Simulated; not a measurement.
Input, command and steps of a relaxation.

```yaml
crystal:
  lattice:
    - [4.0116176718, 0.0, 0.0]
    - [-2.0058088359, 3.4741628141, 0.0]
    - [0.0, 0.0, 6.8545387774]
  atoms:
    - { symbol: Sr, position: [0.0, 0.0, 0.0] }
    - { symbol: Zn, position: [0.6666666667, 0.3333333333, 0.3698484656] }
    - { symbol: Zn, position: [0.3333333333, 0.6666666667, 0.6301515344] }
    - { symbol: As, position: [0.6666666667, 0.3333333333, 0.7327841154] }
    - { symbol: As, position: [0.3333333333, 0.6666666667, 0.2672158846] }
basis:
  ecutwfc: 420
kpoints:
  mp_grid: { grid: [12, 12, 6] }
hamiltonian:
  xc: lda
scf:
  occupations: { method: gaussian, width: 0.01 }
output:
  forces: true
  stress: true
  eigenvalues: true
relax:
  adjacent_minimum: "off"
  f_tol: 0.01
  max_steps: 30
  cell: { stress_tol: 0.1, fix: [volume] }
```

```bash
dft run input.yaml --threads 2 --pin off --max-ram 5120MiB --backend cpu --events-out ev --progress --plain --runs-dir out
```

Method: DFT LDA, scalar-relativistic, plane waves, PAW.

The volume is held at 0.91 times that of the relaxed cell.

Of 4 frames 3 are shown, positions in Å and forces in eV/Å; the SCF threshold varies from step to step. Steps run on the plane waves of an earlier cell, with a Pulay correction in the pressure. The basis is chosen afresh for the last frame, the zero of the energies, and at times for earlier ones too; energy and pressure step there, also at an unchanged geometry.

```xyz
5
Lattice="4.0116 0.0000 0.0000 -2.0058 3.4742 0.0000 0.0000 0.0000 6.8545" Properties=species:S:1:pos:R:3:forces:R:3 pbc="T T T" step=1 free_energy_over_end_meV_per_atom=0.25 pressure_GPa=7.91
Sr    0.0000    0.0000    0.0000    0.0000    0.0000    0.0000
Zn    2.0058    1.1581    2.5351    0.0000    0.0000   -0.0068
Zn    0.0000    2.3161    4.3194    0.0000    0.0000    0.0068
As    2.0058    1.1581    5.0229    0.0000    0.0000    0.1098
As    0.0000    2.3161    1.8316    0.0000    0.0000   -0.1098
5
Lattice="4.0169 0.0000 0.0000 -2.0084 3.4787 0.0000 0.0000 0.0000 6.8366" Properties=species:S:1:pos:R:3:forces:R:3 pbc="T T T" step=2 free_energy_over_end_meV_per_atom=0.01 pressure_GPa=7.77
Sr    0.0000    0.0000    0.0000    0.0000    0.0000    0.0000
Zn    2.0084    1.1596    2.5256    0.0000    0.0000    0.0169
Zn    0.0000    2.3191    4.3110    0.0000    0.0000   -0.0169
As    2.0084    1.1596    5.0207    0.0000    0.0000   -0.0060
As    0.0000    2.3191    1.8159    0.0000    0.0000    0.0060
5
Lattice="4.0156 0.0000 0.0000 -2.0078 3.4776 0.0000 0.0000 0.0000 6.8409" Properties=species:S:1:pos:R:3:forces:R:3 pbc="T T T" step=4 free_energy_over_end_meV_per_atom=0.00 pressure_GPa=7.78
Sr    0.0000    0.0000    0.0000    0.0000    0.0000    0.0000
Zn    2.0078    1.1592    2.5294    0.0000    0.0000    0.0085
Zn    0.0000    2.3184    4.3115    0.0000    0.0000   -0.0085
As    2.0078    1.1592    5.0235    0.0000    0.0000   -0.0019
As    0.0000    2.3184    1.8174    0.0000    0.0000    0.0019
```

It took 35 s on 2 threads of Arm Neoverse V2 (shared host), peak memory 0.57 GiB.